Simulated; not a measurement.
Vibrational response of TiGa

Level of theory: DFT PBE, scalar-relativistic, plane waves, PAW. Settings: 420 eV plane-wave cutoff, Γ-centred 20×20×14 mesh, Fermi-Dirac smearing of 0.15 eV. No spin polarisation. Phonons by linear response, acoustic sum rule imposed.

The cell, relaxed at this level:
```xyz
2
Lattice="2.8212 0.0000 0.0000 0.0000 2.8212 0.0000 0.0000 0.0000 3.9690" Properties=species:S:1:pos:R:3 pbc="T T T"
Ti    1.4106    1.4106    1.9845
Ga    0.0000    0.0000    0.0000
```

It was relaxed at this level from a Materials Project cell. In a metal, frequencies depend on the k mesh and the smearing, soft modes most.

(1) Is this structure stable against zone-centre distortions?

(2) List the optical modes at Γ (i marks imaginary ones).

Answers

(1) Yes, at Γ: no optical mode is imaginary. Strains and other wave vectors aren't tested by this run.

(2)
```json
{"frequency (THz)": "5.64", "degeneracy": "2"}
{"frequency (THz)": "7.74", "degeneracy": "1"}
```

Run time: the PBE phonon run behind this took 5.5 min on one thread of AMD EPYC (Zen 3), with a peak memory of 1.8 GiB. The host was shared, so the time is rough. The program was a development build.
